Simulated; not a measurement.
# LiInF4: field gradients at two levels of theory

Cell: a structure deposited in the COD, ions relaxed with PBE at fixed cell.

```cif
data_LiInF4
_symmetry_space_group_name_H-M 'Pbcn'
_symmetry_Int_Tables_number 60
_cell_length_a 4.7520
_cell_length_b 11.7210
_cell_length_c 4.9710
_cell_angle_alpha 90.000
_cell_angle_beta 90.000
_cell_angle_gamma 90.000
loop_
_atom_site_label
_atom_site_type_symbol
_atom_site_symmetry_multiplicity
_atom_site_Wyckoff_symbol
_atom_site_fract_x
_atom_site_fract_y
_atom_site_fract_z
Li Li 4 c 0.0000 0.0556 0.2500
In In 4 c 0.0000 0.3329 0.2500
F9 F 8 d 0.2640 0.4450 0.4342
F17 F 8 d 0.2283 0.1906 0.4127
```

One atom of each set is listed.

First run. Computed with an electronic-structure code: DFT, PBE, plane waves and PAW, scalar-relativistic, 420 eV cutoff, Γ-centred 5×2×4 k-points, Fermi–Dirac smearing 0.02 eV.

| site | V_zz (10²¹ V/m²) | η |
| --- | --- | --- |
| Li | -0.063 | 0.57 |
| In | 5.71 | 0.58 |
| F9 | 10.52 | 0.17 |
| F17 | 10.52 | 0.51 |

Second run. The same atoms and settings, except that the functional is r2SCAN and the cutoff is 500 eV.

(1) What does the second run give?

Results:

(1) 

| site | V_zz | η | change of V_zz |
| --- | --- | --- | --- |
| Li | -0.062 | 0.59 | 0.00 |
| In | 5.68 | 0.56 | -0.03 |
| F9 | 9.96 | 0.16 | -0.56 |
| F17 | 9.99 | 0.50 | -0.53 |

The largest change of V_zz is on F9, from 10.52 to 9.96. In per cent, |V_zz| changes by -1 on In, -5 on F (all sites that start above 0.5).

Without spin–orbit coupling (the program notes it for In) the gradients can shift by some per cent, and by up to a factor of two, as the program warns. With these PAW files V_zz is typically within 2 to 3 % of all-electron values, but misses above 10 % occur on Li.

Of two timed runs behind this (inputs of 24 atoms), the shorter needed 1.7 min of wall time and the longer 1.9 min, on one thread of Arm Neoverse V2. Launch command: `dft run input.yaml --threads 1 --pin off --max-ram 3072MiB --backend cpu --events-out ev --progress --plain --runs-dir out`. The hosts were shared with other jobs. The program was a development build.
